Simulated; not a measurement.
**InAs: strain and displacement**

```
In As
1.0
     0.00000    3.02400    3.02400
     3.02400    0.00000    3.02400
     3.02400    3.02400    0.00000
In As
1 1
Cartesian
  0.0000 0.0000 0.0000
  4.5360 4.5360 4.5360
```

Atom numbers follow the list: In1, As2.

The cell is COD entry 1537448, as deposited and not checked against the literature; nothing was relaxed. It is an old determination, and later ones may differ.

Spin–orbit coupling is left out, though it moves levels of the heavy atoms by tenths of an eV or more.

Computed with an electronic-structure code, DFT, PBE, all-electron LAPW, scalar-relativistic.

Settings: a Γ-centred 10×10×10 k mesh, Fermi–Dirac smearing of 0.08 eV, basis error target 0.25 meV/atom, no spin polarisation.

The unchanged cell is at 3.89 GPa.

In a metal, stresses and small energies carry noise from the k mesh.

x, y and z are the Cartesian axes of the cell as listed; fractional coordinates follow a strain, and an engineering shear is twice the off-diagonal strain component.

(1) One change gave: energy change +9 meV/atom; stress change (xx, yy, zz, yz, xz, xy) 0.16, 0.16, 0.13, 0.00, 0.00, -2.55 GPa, compression positive; change of the force on As2 (0.000, 0.000, 0.357) eV/Å. Which change was it?
A. atom 1 (In) moved by (0.0173, 0.0173, 0.0173) Å
B. xy engineering shear strain of +4 %
C. xy engineering shear strain of +1.5 %

Answers

(1) B. For xy engineering shear strain of +1.5 %: energy change +1 meV/atom; stress change (xx, yy, zz, yz, xz, xy) 0.02, 0.02, 0.02, 0.00, 0.00, -0.95 GPa, compression positive; change of the force on As2 (0.000, 0.000, 0.133) eV/Å. For atom 1 (In) moved by (0.0173, 0.0173, 0.0173) Å: energy change +2 meV/atom; stress change (xx, yy, zz, yz, xz, xy) 0.02, 0.02, 0.02, -0.43, -0.43, -0.43 GPa, compression positive; change of the force on In1 (-0.130, -0.130, -0.130) eV/Å.

Run times: 4 timed runs behind this (inputs of 2 atoms) took 64 s to 2.6 min of wall time each, on one thread of Arm Neoverse V1. Launch command: `dft run input.yaml --threads 1 --pin off --max-ram 2048MiB --backend cpu --events-out ev --progress --plain --runs-dir out`. The hosts were shared with other jobs. The program was a development build.
